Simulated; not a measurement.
Method: DFT PBE, scalar-relativistic, plane waves, PAW. All cells share a 420 eV cutoff and Γ-centred k meshes spaced about 0.3 Å⁻¹ or finer (0.25 for metals, 2π included). No spin polarisation in the final relaxations.

Temperature and zero-point effects are left out. All come from trial cells, and lower structures may exist.

Problem. Which of these relaxed structures of LaB6 is the lowest in energy?
1.

```xyz
7
Lattice="2.5412 -4.2999 0.0000 2.5412 4.2999 0.0000 0.0000 0.0000 3.5079" Properties=species:S:1:pos:R:3 pbc="T T T"
La    0.0000    0.0000    0.0000
B     2.5412   -1.5016    0.8582
B     2.5412    1.5016    2.6497
B     2.5412    1.5016    0.8582
B     2.5412   -1.5016    2.6497
B     1.2706   -2.1500    1.7539
B     1.2706    2.1500    1.7539
```

2.

```xyz
7
Lattice="-2.5628 2.5628 2.5628 2.5628 -2.5628 2.5628 2.5628 2.5628 -2.5628" Properties=species:S:1:pos:R:3 pbc="T T T"
La    0.0000    0.0000    0.0000
B     2.5628    1.2814    0.0000
B     1.2814    2.5628    0.0000
B     1.2814    0.0000    2.5628
B     2.5628    0.0000    1.2814
B     0.0000    2.5628    1.2814
B     0.0000    1.2814    2.5628
```

3.

```xyz
7
Lattice="4.1549 0.0000 0.0000 0.0000 4.1549 0.0000 0.0000 0.0000 4.1549" Properties=species:S:1:pos:R:3 pbc="T T T"
La    2.0774    2.0774    2.0774
B     2.9077    0.0000    0.0000
B     1.2472    0.0000    0.0000
B     0.0000    0.0000    2.9077
B     0.0000    0.0000    1.2472
B     0.0000    1.2472    0.0000
B     0.0000    2.9077    0.0000
```

Solution. 3. It has space group Pm-3m (No. 221); the next, 2, with space group Im-3m (No. 229), lies 0.46 eV/atom higher. Counting B atoms around La (those within 1.25 times the shortest such distance or 1.15 times the sum of covalent radii, 1.27 where that leaves under three), the lowest and the next both have La 24. The lowest and the next both hold B–B bonds in all directions.

A magnetic state wasn't ruled out in cells without spin, among them Pm-3m, Im-3m, Cmmm. With atoms moved at random, Pm-3m came back. Without a clear test, and held by symmetry: Im-3m and Cmmm. The Pm-3m cell has the structure into which a cell as deposited in COD relaxes. Some structure types and database cells were kept out of the candidates from the start, so a known form may be missing.

Time and hardware: 7 of the runs behind this (PBE cell relaxation; inputs of 7 atoms) took 2.2 to 99 s of wall time each (median 6.8 s), on one thread of Intel Xeon 6975P-C (Granite Rapids). Launch command: `dft run input.yaml --threads 1 --pin off --max-ram 2560MiB --backend cpu --events-out ev --progress --plain --runs-dir out`. The hosts were shared, and the program was a development build.
